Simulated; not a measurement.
NbRh3: computed DOS

```yaml
crystal:
  lattice:
    - [3.87893, 0.00000, 0.00000]
    - [0.00000, 3.87893, 0.00000]
    - [0.00000, 0.00000, 3.87893]
  atoms:
    - { symbol: Nb, position: [0.00000, 0.00000, 0.00000] }
    - { symbol: Rh, position: [0.00000, 0.50000, 0.50000] }
    - { symbol: Rh, position: [0.50000, 0.50000, 0.00000] }
    - { symbol: Rh, position: [0.50000, 0.00000, 0.50000] }
```

The conventional cell has a = 3.879 Å, b = 3.879 Å, c = 3.879 Å, α = 90.00°, β = 90.00°, γ = 90.00°. Nb (atom 1) has 12 Rh at 2.74 Å as nearest neighbours. Around Rh (atom 2) lie 4 Nb at 2.74 Å and 8 Rh at 2.74 Å.

Structure from Materials Project entry mp-2449 (possibly hypothetical), not relaxed further.

Method: DFT, r2SCAN, all-electron LAPW, scalar-relativistic.

The runs use a Γ-centred 9×9×9 k mesh, Fermi–Dirac smearing of 0.03 eV, basis error target 1 meV/atom, no spin polarisation.

**Question.** Which of the resolved shells contributes most within 0.3 eV of the Fermi level?

**Answer.** Rh 4d, with 80 % of all states there; Nb 4d follows with 11 %.

**Question.** Where is the centre of the filled Rh 4d states between -14 eV and the top of the filled states?

**Answer.** -2.97 eV from the Fermi level.

**Question.** Tabulate the density of states.

**Answer.** States per eV and cell, averaged over 0.6 eV, from -5.8 to 3.6 eV, with energies (bin centres) from the Fermi level; empty bins are left out. The partial columns, the largest 4 alone, are projections on Löwdin-orthogonalised atomic shells (those that the program's projection atoms carry: the occupied ones and, for some elements, an empty d or f shell; other empty shells have no column), summed over atoms of an element. Weights on diffuse s and p shells depend on that basis and aren't pure angular character.
```csv
E (eV),total,Rh 4d,Nb 4d,Rh 5s,Nb 5s
-5.6,3.66,2.07,0.59,0.71,0.21
-5.0,7.35,5.19,1.11,0.71,0.23
-4.4,5.27,4.25,0.67,0.22,0.07
-3.8,5.12,4.29,0.61,0.12,0.03
-3.2,4.87,4.06,0.47,0.22,0.05
-2.6,7.28,6.00,0.76,0.34,0.06
-2.0,6.03,4.89,0.75,0.25,0.04
-1.4,6.09,5.12,0.61,0.17,0.05
-0.8,4.57,3.31,0.72,0.17,0.23
-0.2,2.35,1.75,0.32,0.09,0.10
0.4,2.52,2.15,0.25,0.04,0.03
1.0,2.25,0.95,1.16,0.08,0.02
1.6,5.60,1.90,3.28,0.20,0.04
2.2,4.73,1.84,2.37,0.35,0.07
2.8,1.90,0.59,0.85,0.31,0.05
3.4,1.93,0.47,0.76,0.45,0.06
```

The run behind this (4 atoms in its input) took 65 s on one thread (processor not recorded). Launch command: `dft run input.yaml --threads 1 --pin off --max-ram 3072MiB --backend cpu --events-out ev --progress --plain --runs-dir out`. The program was a development build.
